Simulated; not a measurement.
# Fe (bcc type): how the settings move a single-point run

Question: which choices in the input matter for Fe (bcc type)?

Computed with an electronic-structure code (reference: DFT, LDA, all-electron LAPW, scalar-relativistic, unless a step's input says otherwise).

## Step 1: The starting structure

Symmetry: Im-3m, No. 229, cubic system. Conventional cell: a = 2.383 Å, b = 2.383 Å, c = 2.383 Å, α = 90.00°, β = 90.00°, γ = 90.00°. Fe (site symmetry m-3m) has 8 Fe at 2.06 Å in its first shell of neighbours.

As a file:

```xyz
1
Lattice="-1.1917 1.1917 1.1917 1.1917 -1.1917 1.1917 1.1917 1.1917 -1.1917" Properties=species:S:1:pos:R:3 pbc="T T T"
Fe    0.0000    0.0000    0.0000
```

## Step 2: The reference run

File input.yaml:

```yaml
crystal:
  lattice:
    - [-1.1916935861, 1.1916935861, 1.1916935861]
    - [1.1916935861, -1.1916935861, 1.1916935861]
    - [1.1916935861, 1.1916935861, -1.1916935861]
  atoms:
    - { symbol: Fe, position: [0.0, 0.0, 0.0], spin: 2.5 }
magnetization:
  spin_polarized: true
kpoints:
  mp_grid: { grid: [21, 21, 21] }
scf:
  occupations: { method: fermi_dirac, width: 0.05 }
hamiltonian:
  xc: lda
  pseudopotentials: { kind: all_electron, lapw: { basis_error: 0.001 } }
output:
  forces: true
  stress: true
  eigenvalues: true
  populations: true
```

The run is started by

```
$ dft run input.yaml --threads 1 --pin off --max-ram 3072MiB --backend cpu --events-out ev --progress --plain --runs-dir out
```

## Step 3: Changing settings: mp_grid.shift [0.5, 0.5, 0.5], n_extra_bands 2

Changes to input.yaml since step 2:

```diff
@@ -10,5 +10,6 @@
 kpoints:
-  mp_grid: { grid: [21, 21, 21] }
+  mp_grid: { grid: [21, 21, 21], shift: [0.5, 0.5, 0.5] }
 scf:
   occupations: { method: fermi_dirac, width: 0.05 }
+  n_extra_bands: 2
 hamiltonian:
```

## Step 4: Changed: starting moments, xc pbe

Changes to input.yaml since step 2:

```diff
@@ -6,3 +6,3 @@
   atoms:
-    - { symbol: Fe, position: [0.0, 0.0, 0.0], spin: 2.5 }
+    - { symbol: Fe, position: [0.0, 0.0, 0.0], spin: -1.0 }
 magnetization:
@@ -14,3 +14,3 @@
 hamiltonian:
-  xc: lda
+  xc: pbe
   pseudopotentials: { kind: all_electron, lapw: { basis_error: 0.001 } }
```

Q: Predict the outcome of this session. Wanted: for each run, ending; energy change; pressure; abs. moment; force.

**Answer**, as computed:

```
                                              run     ending   energy change  pressure (GPa)  abs. moment (μB)  force (eV/Å)  cycles     time
                                        reference  converged               0           274.5              0.00          0.00      12  1.7 min
1: mp_grid.shift [0.5, 0.5, 0.5], n_extra_bands 2  converged   +3.4 meV/atom           274.8              0.23          0.00      12     44 s
                      2: starting moments, xc pbe  converged  not comparable           326.7              1.06          0.00      12     51 s
```

Residual by cycle in the longest SCF loop of each run; runs are numbered as in the table. The quantity is the density residual dr2, in eV.

```
cycle  reference    run 1    run 2
    1     0.0129   0.0176   0.0165
    2    0.00247   0.0023  0.00352
    3    0.00967   0.0204   6.3e-4
    4     2.7e-6   3.3e-5   1.4e-4
    5     3.4e-6   4.3e-6   7.7e-5
    6     3.2e-6   7.3e-7   4.3e-6
    7     2.5e-7   1.1e-8   3.2e-5
    8     8.9e-9   3.0e-9   6.2e-6
    9     2.1e-9  3.6e-10   1.4e-6
   10    8.7e-11  2.2e-11   2.2e-8
   11    6.5e-13  2.0e-13  7.6e-11
   12    4.1e-13  2.0e-14  4.5e-12
```

**Reading.** «mp_grid.shift [0.5, 0.5, 0.5], n_extra_bands 2» moves the energy by +3.4 meV/atom. The pressure spans 274.5 to 326.7 GPa over the reference and the converged variants. The structure is not at rest: the sound run finds 275 GPa, so these are no properties of the relaxed crystal. 

**Sources of the measured values.**

The phase is α-iron, space group Im-3m, stable at ambient pressure up to 911 °C and ferromagnetic below its Curie point. Values from reference works are called compiled below; they set the scale and are not fine tests.

The lattice constant is 2.83873 ± 0.00010 Å at room temperature and 4.2 GPa, from Rietveld refinement of neutron diffraction [2]. The bcc iron had formed by decomposition of a deuteride and made up just under half of the sample by mass [2]. A calculation should be compared at that pressure, since the lattice constant is larger at ambient pressure. In a 44 nm epitaxial film on MgO(001), EXAFS gives a nearest-neighbour distance of 2.467 ± 0.004 Å, with a general statistical error of 0.01 Å for such distances [5]. This is slightly below the usual bulk distance at ambient pressure.

The compiled room-temperature elastic constants are C₁₁ = 237, C₁₂ = 141 and C₄₄ = 116 GPa [1]. Polycrystalline iron has a Young's modulus of 213 GPa and a shear modulus of 83 GPa [8], which call for an orientational average of the calculated constants.

The compiled cohesive energy is 4.28 eV per atom at 0 K, relative to neutral ground-state atoms [7]. The α–γ transition at 911 °C takes up 0.90 kJ/mol [12]. It starts from paramagnetic iron, as the Curie point is 770 °C [10], so it does not measure the energy difference between ferromagnetic bcc and fcc iron at zero kelvin.

The same neutron refinement gives a moment of 2.1 ± 1.1 μB per atom [2], too uncertain to test a calculation; the usual value is roughly 2.2 μB. The compiled hyperfine field, from ⁵⁷Fe Mössbauer spectroscopy at 298 K, has a magnitude of 33.04 ± 0.03 T [3]; its sign is negative. The compiled spin-wave stiffness is 281 meV Å², one of several literature values between 266 and 310 meV Å² listed there [11], and the anisotropy constant K₁ is 4.8 × 10⁴ J/m³ at room temperature [9].

Low-temperature calorimetry gives a compiled electronic specific heat coefficient of 5.0 mJ/(mol K²) and a Debye temperature of 464 K [6]. The former includes many-body enhancement and so exceeds what the bare band density of states gives.

Valence-band photoemission at normal emission from epitaxial Fe on ZnSe(001) shows overlapping structures 0.3 and 0.8 eV below the Fermi level, and a further peak at 2.6 eV that is clear above two monolayers [13]. Earlier work on bulk Fe(001), quoted there, places the majority-spin features near Γ at 0.7 and 2.3 eV, and assigns a feature at 0.3 eV to minority spin [13]. Angular integration and photon energy may account for part of the difference. These are peak positions, not exact band energies at Γ, and correlation narrows the measured d bands relative to Kohn–Sham bands.

For the pure metal, the Fe 2p₃/₂ binding energy and the L₃ absorption edge both lie at 707.2 ± 0.1 eV [4]. Both involve a core hole, so neither should be compared with a ground-state core eigenvalue.

Sources

[1] a printed reference work, on elastic constants and waves in cubic crystals
[2] "Hexagonal Close-packed Iron Hydride behind the Conventional Phase Diagram" (2019, doi:10.1038/s41598-019-48817-7)
[3] a printed reference work, on Moessbauer parameters of iron-bearing minerals
[4] "Chemical Interaction and Electronic Structure in a Compositionally Complex Alloy: a Case Study by means of X-ray Absorption and X-ray Photoelectron Spectroscopy" (2020, arXiv:2009.11398)
[5] "Crystal structure and local ordering in epitaxial Fe$_{100-x}$Ga$_x$/MgO(001) films" (2018, arXiv:1802.08740)
[6] a printed reference work, on low temperature specific heats of metals
[7] a printed reference work, on covalent crystals and cohesive energies of elements
[8] a printed reference work, on elastic moduli of polycrystals and temperature coefficients
[9] a printed reference work, on magnetic properties of transition metals for spintronics
[10] a printed reference work, on magnetic properties of alloys, antiferromagnets and ferromagnetic elements
[11] a printed reference work, on exchange stiffness and micromagnetic parameters of ferromagnets
[12] a printed reference work, on enthalpies of phase change and heat capacities
[13] "Interface bonding of a ferromagnetic/semiconductor junction : a photoemission study of Fe/ZnSe(001)" (2006, arXiv:cond-mat/0601710)

Run times: 3 timed runs behind this took 44 s to 1.7 min of wall time each, on one thread of Arm Neoverse V2. The hosts were shared, and the program was a development build.
